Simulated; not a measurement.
Runs of the program on WS2. The structure is trigonal, space group R3m (No. 160). The conventional cell has a = 3.158 Å, b = 3.158 Å, c = 18.490 Å, α = 90.00°, β = 90.00°, γ = 120.00°. W (site symmetry 3m) is surrounded by 6 S at 2.39 to 2.42 Å. Around S (site symmetry 3m) lie 3 W at 2.42 Å. S (site symmetry 3m) has 3 W at 2.39 Å as nearest neighbours. Measurements of this composition are mostly on another form, of space group No. 194.

| level | gap on the mesh (eV) | pressure (GPa) | relaxed volume (Å³/atom) |
| --- | --- | --- | --- |
| PBE | 1.79 | 0.0 | 21.88 |
| PBE+D4 | (b) | 0.0 | (a) |
| PBE+D3(BJ) | 0.95 | 0.0 | 17.39 |
| PBE+D3(BJ)-ATM | (c) | 0.0 | 17.60 |

Alike in all rows: task relaxation of cell and atoms; potentials or basis built-in PAW; no spin polarisation; cell relaxed; k mesh 10 × 10 × 10; cutoff (eV) 420; smearing fermi-dirac 0.05 eV.

Task: Fill in the values left out.

Result: (a) 17.50; (b) 0.98; (c) 1.00.

Caveats: the plane-wave basis is chosen anew once the cell has moved, so the energies of steps on either side of that aren't comparable; spin-orbit coupling is left out, which moves the levels of the heavy elements; the volume moved by over 15 % (some runs).

A k mesh can miss the band edges, and the runs leave out spin-orbit coupling on W.

Time and hardware: 4 timed runs behind this (inputs of 3 atoms) took 31 s to 1.9 min of wall time each, on 2 threads of Arm Neoverse V2. For example: PBE+D4 cell relaxation, 31 s; PBE+D3(BJ) cell relaxation, 37 s; PBE cell relaxation, 1.9 min. The times give a sense of scale, and aren't a controlled comparison. The hosts were shared with other jobs. The program was a development build.
